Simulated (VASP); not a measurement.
Set up this calculation in VASP 6.6.1, as the native input.

```
Task                   : band structure
Functional             : PBE
Potentials or basis    : VASP PAW PBE potentials, release 54 (As, Ga)
Cutoff                 : 500 eV
k mesh                 : 8 × 8 × 4
Occupations            : fermi-dirac, width 0.05 eV
Spin                   : no spin polarisation
Further INCAR settings : ALGO = Normal; EDIFF = 1e-06
```

The system is GaAs.

```
As Ga
1.0
     3.99359    0.00000    0.00000
    -1.99680    3.45855    0.00000
     0.00000    0.00000    6.58611
As Ga
2 2
Direct
  0.66667 0.33333 0.87402
  0.33333 0.66667 0.37402
  0.66667 0.33333 0.49998
  0.33333 0.66667 0.99998
```

Measurements of this composition are mostly on another form, of space group No. 216.

One way to write it, as run:

POSCAR

```
GaAs
1.0
    3.9935904432      0.0000000000      0.0000000000
   -1.9967952216      3.4585507761      0.0000000000
    0.0000000000      0.0000000000      6.5861091900
As Ga
2 2
Direct
    0.6666666667      0.3333333333      0.8740159000
    0.3333333333      0.6666666667      0.3740159000
    0.6666666667      0.3333333333      0.4999841000
    0.3333333333      0.6666666667      0.9999841000
```

INCAR.step1

```
PREC = Accurate
ENCUT = 500
EDIFF = 1E-6
ISMEAR = -1
SIGMA = 0.05
LREAL = False
LASPH = True
NELM = 80
ALGO = Normal
ISIF = 2
LWAVE = False
LCHARG = True
GGA = PE
```

KPOINTS.step1

```
Automatic mesh
0
Gamma
  8 8 4
```

INCAR.step2

```
PREC = Accurate
ENCUT = 500
EDIFF = 1E-6
ISMEAR = 0
SIGMA = 0.05
LREAL = False
LASPH = True
NELM = 80
ALGO = Normal
ISIF = 2
LWAVE = False
LCHARG = False
GGA = PE
ICHARG = 11
```

KPOINTS.step2

```
path GMKGALHA,LM,KH
10
line-mode
reciprocal
 0.0000000000  0.0000000000  0.0000000000  G
 0.5000000000  0.0000000000  0.0000000000  M

 0.5000000000  0.0000000000  0.0000000000  M
 0.3333333333  0.3333333333  0.0000000000  K

 0.3333333333  0.3333333333  0.0000000000  K
 0.0000000000  0.0000000000  0.0000000000  G

 0.0000000000  0.0000000000  0.0000000000  G
 0.0000000000  0.0000000000  0.5000000000  A

 0.0000000000  0.0000000000  0.5000000000  A
 0.5000000000  0.0000000000  0.5000000000  L

 0.5000000000  0.0000000000  0.5000000000  L
 0.3333333333  0.3333333333  0.5000000000  H

 0.3333333333  0.3333333333  0.5000000000  H
 0.0000000000  0.0000000000  0.5000000000  A

 0.5000000000  0.0000000000  0.5000000000  L
 0.5000000000  0.0000000000  0.0000000000  M

 0.3333333333  0.3333333333  0.0000000000  K
 0.3333333333  0.3333333333  0.5000000000  H
```

Potentials or basis: VASP PAW PBE potentials, release 54 (As, Ga).

Launch:

```bash
$ cat potpaw_PBE.54/As/POTCAR potpaw_PBE.54/Ga/POTCAR > POTCAR
$ cp INCAR.step1 INCAR
$ cp KPOINTS.step1 KPOINTS
$ mpirun -np 1 vasp_std > vasp.out
$ cp INCAR.step2 INCAR
$ cp KPOINTS.step2 KPOINTS
$ mpirun -np 1 vasp_std > vasp.out
```

It gave:

```yaml
Band_gap_on_the_k_mesh: 0.53 eV, direct
Band_gap_along_the_path: 0.53 eV, direct
```

Caveat: the log is that of the step along the path at fixed density, whose energy, stress, charges and moments have no meaning.

Run time: 95 s on 1 thread of AMD EPYC 7R43 64-Core Processor (Zen 3), with other jobs on the host, peak memory 0.22 GiB.
